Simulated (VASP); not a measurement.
# Al (Fm-3m) in VASP: a series of runs, part 2 of 2

VASP 6.6.1. Earlier steps stand in the parts before.

## (4) Single point, PBE (grid = ENCUT=400 dk=0.27 cell=3x3x2 ISMEAR=1 SIGMA=0.1 LREAL=Auto EDIFF=1e-06)

File INCAR:

```
PREC = Accurate
ENCUT = 400
EDIFF = 1E-6
ISMEAR = 1
SIGMA = 0.1
LREAL = Auto
LASPH = T
NELM = 120
ALGO = Fast
ISIF = 2
LWAVE = F
LCHARG = F
GGA = PE
NBANDS = 45
```

File KPOINTS:

```
regular mesh
0
Gamma
  4 4 5
```

File POSCAR:

```
Al
1.0
    0.0000000000      6.0744150000      6.0744150000
    6.0744150000      0.0000000000      6.0744150000
    4.0496100000      4.0496100000      0.0000000000
Al
18
Direct
    0.0000000000      0.0000000000      0.0000000000
    0.0000000000      0.0000000000      0.5000000000
    0.0000000000      0.3333333333      0.0000000000
    0.0000000000      0.3333333333      0.5000000000
    0.0000000000      0.6666666667      0.0000000000
    0.0000000000      0.6666666667      0.5000000000
    0.3333333333      0.0000000000      0.0000000000
    0.3333333333      0.0000000000      0.5000000000
    0.3333333333      0.3333333333      0.0000000000
    0.3333333333      0.3333333333      0.5000000000
    0.3333333333      0.6666666667      0.0000000000
    0.3333333333      0.6666666667      0.5000000000
    0.6666666667      0.0000000000      0.0000000000
    0.6666666667      0.0000000000      0.5000000000
    0.6666666667      0.3333333333      0.0000000000
    0.6666666667      0.3333333333      0.5000000000
    0.6666666667      0.6666666667      0.0000000000
    0.6666666667      0.6666666667      0.5000000000
```

Command:

```console
cat potpaw_PBE.64/Al/POTCAR > POTCAR
mpirun -np 1 vasp_std > vasp.out
```

Hardware: 1 thread of Intel Xeon Platinum 8488C (Sapphire Rapids), shared host.

These settings aren't checked as converged: the numbers below hold their error.

Results:

```yaml
Free_energy: -67.5118 eV
Pressure: -0.5 GPa
Band_gap_on_the_k_mesh: none (metal or under the smearing width)
```

Caveat: the run breaks the cell's symmetry a little.

## (5) Single point, PBE (grid = ENCUT=650 dk=0.35 cell=3x3x2 ISMEAR=1 SIGMA=0.1 LREAL=Auto EDIFF=1e-06)

INCAR: that of step 4 with these lines changed.

```diff
@@ -1,3 +1,3 @@
 PREC = Accurate
-ENCUT = 400
+ENCUT = 650
 EDIFF = 1E-6
```

File KPOINTS:

```
regular mesh
0
Gamma
  3 3 4
```

POSCAR is that of step 4.

Potentials or basis: VASP PAW PBE potentials, release 64 (Al).

Command:

```console
cat potpaw_PBE.64/Al/POTCAR > POTCAR
mpirun -np 1 vasp_std > vasp.out
```

OUTCAR:

```text
PREC = Accurate
   ENCUT = 650
   EDIFF = 1E-6
   ISMEAR = 1
   LREAL = Auto
   LASPH = T
   NELM = 120
   ISIF = 2
   GGA = PE

 Found     14 irreducible k-points:

 Following reciprocal coordinates:
            Coordinates               Weight
  0.000000  0.000000  0.000000      1.000000
  0.333333  0.000000  0.000000      4.000000
  0.333333  0.333333  0.000000      2.000000
 -0.333333  0.333333  0.000000      2.000000
[... 338 lines left out ...]
  -------------------------------------------------------------------------------------
  Total        0.5528813      0.5528813     -2.4208864      0.9575723      0.0762764      0.0762764
  in kB        2.9640830      2.9640830    -12.9787502      5.1336947      0.4089298      0.4089298
  external PRESSURE =      -2.3501948 kB  Pullay stress =       0.0000000 kB

 VOLUME and BASIS-vectors are now :
 -----------------------------------------------------------------------------
  energy-cutoff  :      650.00
  volume of cell :      298.85
      direct lattice vectors                 reciprocal lattice vectors
     0.000000000  6.074415000  6.074415000    -0.082312453  0.082312453  0.082312453
     6.074415000  0.000000000  6.074415000     0.082312453 -0.082312453  0.082312453
     4.049610000  4.049610000  0.000000000     0.123468680  0.123468680 -0.123468680

 POSITION                                       TOTAL-FORCE (eV/Angst)
 -----------------------------------------------------------------------------------
      0.00000      0.00000      0.00000         0.000000     -0.000000      0.000000
      2.02481      2.02481      0.00000         0.000000     -0.000000     -0.000000
      2.02480      0.00000      2.02480        -0.000000      0.000000      0.000000
      4.04961      2.02481      2.02480        -0.000000      0.000000      0.000000
      4.04961      0.00000      4.04961         0.000000      0.000000     -0.000000
      6.07442      2.02481      4.04961         0.000000     -0.000000     -0.000000
[... 10 lines left out ...]
      4.04961      4.04961      8.09922        -0.000000     -0.000000     -0.000000
      6.07442      6.07442      8.09922         0.000000      0.000000      0.000000
 -----------------------------------------------------------------------------------
    total drift:                                0.000000     -0.000000     -0.000000

  FREE ENERGIE OF THE ION-ELECTRON SYSTEM (eV)
  ---------------------------------------------------
  free  energy   TOTEN  =       -67.2741471534 eV

  energy  without entropy=      -67.2751127457  energy(sigma->0) =      -67.27446902
```

OSZICAR:

```text
N       E                     dE             d eps       ncg     rms          rms(c)
DAV:   1     0.765069774565E+02    0.76507E+02   -0.21597E+04  1260   0.115E+03
DAV:   2    -0.606240747174E+02   -0.13713E+03   -0.12917E+03  1513   0.143E+02
DAV:   3    -0.675714011762E+02   -0.69473E+01   -0.67008E+01  1600   0.249E+01
DAV:   4    -0.676765181160E+02   -0.10512E+00   -0.10450E+00  1488   0.330E+00
DAV:   5    -0.676775907304E+02   -0.10726E-02   -0.10725E-02  1488   0.405E-01    0.546E+00
RMM:   6    -0.674441233566E+02    0.23347E+00   -0.27071E-02  1282   0.633E-01    0.321E+00
RMM:   7    -0.672749950220E+02    0.16913E+00   -0.75053E-02  1338   0.102E+00    0.425E-01
RMM:   8    -0.672741374127E+02    0.85761E-03   -0.29289E-03  1400   0.244E-01    0.460E-02
RMM:   9    -0.672741628119E+02   -0.25399E-04   -0.42440E-04  1445   0.924E-02    0.532E-02
RMM:  10    -0.672741676110E+02   -0.47991E-05   -0.67507E-05  1452   0.384E-02    0.166E-01
RMM:  11    -0.672741521102E+02    0.15501E-04   -0.18280E-05  1453   0.174E-02    0.803E-02
RMM:  12    -0.672741473518E+02    0.47584E-05   -0.46176E-06  1253   0.976E-03    0.199E-02
RMM:  13    -0.672741471534E+02    0.19843E-06   -0.11992E-06   898   0.471E-03
   1 F= -.67274147E+02 E0= -.67274469E+02  d E =0.965592E-03
```

stdout:

```text
POSCAR found type information on POSCAR Al
 POSCAR found :  1 types and      18 ions
 scaLAPACK will be used
 LDA part: xc-table for (Slater+PW92), standard interpolation
 POSCAR, INCAR and KPOINTS ok, starting setup
 FFT: planning ... GRIDC
 FFT: planning ... GRID_SOFT
 FFT: planning ... GRID
 WAVECAR not read
 entering main loop
```

These settings aren't checked as converged: the numbers below hold their error.

What came out:

```
Free energy            : -67.2741 eV
Pressure               : -0.2 GPa
Band gap on the k mesh : none (metal or under the smearing width)
```

Caveat: the run breaks the cell's symmetry a little.
